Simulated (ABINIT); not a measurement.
The system is YbSe.

```xyz
2
Lattice="0.0000 2.9335 2.9335 2.9335 0.0000 2.9335 2.9335 2.9335 0.0000" Properties=species:S:1:pos:R:3 pbc="T T T"
Yb    0.0000    0.0000    0.0000
Se    2.9335    2.9335    2.9335
```

```yaml
Program: ABINIT 10.8.3 (patched build)
Task: relaxation of cell and atoms
Functional: LDA
Potentials_or_basis: JTH PAW LDA v2.0
Cutoff: 544 eV
k_mesh: 6 × 6 × 6
Occupations: fermi-dirac, width 0.05 eV
Spin: collinear spin, ferromagnetic start
Starting_moments: "[1.0, 0.0] μB"
```

At the start: pressure -5.5 GPa; volume 25.24 Å³/atom.

Question: How do energy, volume and symmetry change on relaxing?

Answer: Over 5 steps the energy falls by 45.2 meV/atom and the volume is 22.85 Å³/atom (-9.5 %); space group Fm-3m (No. 225, to 0.05 Å); moment 0.00 μB per cell.

The path:
```
step  energy change (eV)  largest force (eV/Å)  pressure (GPa)  volume (Å³)
   1              0.0000                0.0000           -5.53        50.49
   2             -0.0273                0.0000           -4.77        49.64
   3             -0.0883                0.0000            1.05        45.04
   4             -0.0904                0.0000           -0.13        45.79
   5             -0.0904                0.0000            0.00        45.70
```

Final structure:
```xyz
2
Lattice="0.0000 2.8377 2.8377 2.8377 0.0000 2.8377 2.8377 2.8377 0.0000" Properties=species:S:1:pos:R:3 pbc="T T T"
Yb    0.0000    0.0000    0.0000
Se    2.8377    2.8377    2.8377
```

Caveat: small starting moments can end in a higher magnetic state in this program; without U or exact exchange the f levels are misplaced, which can shift volumes.

Cost: the LDA cell relaxation behind this (2 atoms in its input) took 4 min (wall time) on 4 MPI ranks of Intel Xeon Platinum 8259CL (Skylake/Cascade Lake). The command was `mpirun --bind-to none -np 4 abinit run.abi > log 2>&1`. The host was shared, so the time is rough.
